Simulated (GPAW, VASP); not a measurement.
This is a calculation of Mg3Si for GPAW 26.7.0 (ASE script). The cell comes from a database or a generator and needn't be the stable form of this composition.

File run.py:

```python
from ase import Atoms
from ase.dft.bandgap import bandgap
from ase.io import write
from ase.units import GPa
from gpaw import GPAW, PW, setup_paths

setup_paths.insert(0, '.')

atoms = Atoms(['Si', 'Mg', 'Mg', 'Mg'],
              cell=[[3.127251, 0.0, 0.0],
                    [0.0, 4.935192, 0.0],
                    [0.0, 0.0, 5.196337]],
              scaled_positions=[[0.5, 0.0, 0.164367],
                                [0.5, 0.5, 0.841382],
                                [0.0, 0.5, 0.326476],
                                [0.0, 0.0, 0.667775]],
              pbc=True)

calc = GPAW(mode=PW(800),
            xc='PBEsol',
            kpts={'size': (9, 6, 5), 'gamma': True},
            occupations={'name': 'fermi-dirac', 'width': 0.05},
            nbands=30,
            convergence={'density': 1e-05, 'energy': 1e-05},
            maxiter=150,
            txt='gpaw.txt')
atoms.calc = calc
energy = atoms.get_potential_energy()
forces = atoms.get_forces()
stress = atoms.get_stress()
calc.write('gs.gpw')
write('result.traj', atoms)
print(f'Energy: {energy:.6f} eV')
print('Forces (eV/A):')
print(forces.round(4))
print('Stress (GPa):', (stress / GPa).round(3))
print('Fermi level:', round(calc.get_fermi_level(), 4), 'eV')
print(f'Gap: {bandgap(calc)[0]:.4f} eV, direct: {bandgap(calc, direct=True)[0]:.4f} eV')
```

Potentials or basis: PAW data sets generated in the run's folder for this functional, pw.

Run with:

```sh
$ gpaw-setup -f PBEsol Mg Si
$ OMP_NUM_THREADS=1 python run.py
```

Translate it to VASP 6.6.1. Potentials or basis there: PBE PAW files Mg, Si, 520 eV.

As run (cutoffs and basis follow the program's own potentials, and thresholds, step limits or extra output files can differ):

Contents of INCAR:

```
  PREC = Accurate
  ENCUT = 520
  EDIFF = 1E-7
  ISMEAR = -1
  SIGMA = 0.05
  LREAL = False
  LASPH = True
  NELM = 60
  ALGO = Normal
  ISIF = 2
  LWAVE = False
  LCHARG = False
  GGA = PS
  NBANDS = 13
```

KPOINTS

```
regular mesh
0
Gamma
  9 6 5
```

Contents of POSCAR:

```
Mg3Si
1.0
    3.1272510000      0.0000000000      0.0000000000
    0.0000000000      4.9351920000      0.0000000000
    0.0000000000      0.0000000000      5.1963370000
Si Mg
1 3
Direct
    0.5000000000      0.0000000000      0.1643670000
    0.5000000000      0.5000000000      0.8413820000
    0.0000000000      0.5000000000      0.3264760000
    0.0000000000      0.0000000000      0.6677750000
```

Potentials or basis: VASP PAW PBE potentials, release 64 (Si, Mg).

Run with:

```console
$ cat potpaw_PBE.64/Si/POTCAR potpaw_PBE.64/Mg/POTCAR > POTCAR
$ mpirun -np 1 vasp_std > vasp.out
```

Both were run:

|  | GPAW | VASP |
| --- | --- | --- |
| Pressure | -1.2 GPa | -1.2 GPa |

The potentials hold 34 and 10 valence electrons a cell.

VASP's potentials were made for PBE.

Pressure is positive in compression.

Wall times: PBEsol single point in GPAW, 2.4 min on one thread of Arm Neoverse V1. The times give a sense of scale, and aren't a controlled comparison. The hosts were shared with other jobs, which can slow a run.
